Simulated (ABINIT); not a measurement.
Here is an ABINIT 10.8.3 (patched build) calculation.

The input run.abi:

```
# Pseudopotentials
pp_dirpath "./"
pseudos "Sc.GGA_PBE-JTH.xml, F.GGA_PBE-JTH.xml"

# Structure
acell 3*1.0
rprim
     7.5824315888     0.0000000000     0.0000000000
     0.0000000000     7.5824315888     0.0000000000
     0.0000000000     0.0000000000     7.5824315888
ntypat 2
znucl 21 9
natom 4
typat 1 2 2 2
xred
     0.0000000000     0.0000000000     0.0000000000
     0.0000000000     0.0000000000     0.5000000000
     0.0000000000     0.5000000000     0.0000000000
     0.5000000000     0.0000000000     0.0000000000

# Plane-wave basis
ecut 23.0
pawecutdg 45.0

# k points
kptopt 1
ngkpt 4 4 4
nshiftk 1
shiftk 0.0 0.0 0.0

# Exchange and correlation
ixc 11

# Bands and occupations
nband 20
occopt 3
tsmear 0.05 eV

# SCF cycle
nstep 100
tolvrs 1.0e-9

# Output
iomode 3
prtwf 0
prteig 0
prtebands 0
enunit 1
prtden 1
prtvha 1
prtvclmb 1
prtpot 1
```

Potentials or basis: JTH PAW PBE v2.0.

Command:

```console
$ abinit run.abi > log 2>&1
```

Q: Estimate the band gap on the k mesh.

A: 6.34 eV, indirect (least direct gap 6.86 eV).

Q: Predict the pressure.

A: 3.8 GPa.

Caveat: the atomic spheres overlap. A k mesh can miss the band edges.

Time and hardware: the PBE single point behind this (4 atoms in its input) took 34 s on one thread of Arm Neoverse V2. The host was shared with other jobs.
